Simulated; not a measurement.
Runs of the program on LuN. It takes space group Fm-3m (No. 225, cubic). The conventional cell has a = 4.766 Å, b = 4.766 Å, c = 4.766 Å, α = 90.00°, β = 90.00°, γ = 90.00°. Around Lu (site symmetry m-3m) lie 6 N at 2.38 Å. N (site symmetry m-3m) is surrounded by 6 Lu at 2.38 Å.

```csv
level,pressure (GPa),relaxed volume (Å³/atom)
BLYP,0.0,13.96
LDA,0.0,(a)
revPBE,0.0,13.75
RPBE,0.0,(b)
PBEsol,0.0,12.99
```

Alike in all rows: task relaxation of cell and atoms; potentials or basis all-electron LAPW, scalar-relativistic; no spin polarisation; cell relaxed; k mesh 10 × 10 × 10; smearing fermi-dirac 0.05 eV; basis error allowed 0.001 eV/atom.

**Question.** Fill in the values left out.

**Answer.** (a) 12.61; (b) 13.85.

Runs at the PBE level aren't shown here.

Run times: 5 timed runs behind this (inputs of 2 atoms) took 40 to 54 s of wall time each (median 46 s), on one thread of Arm Neoverse V1. The hosts were shared, so the times are rough. The program was a development build.
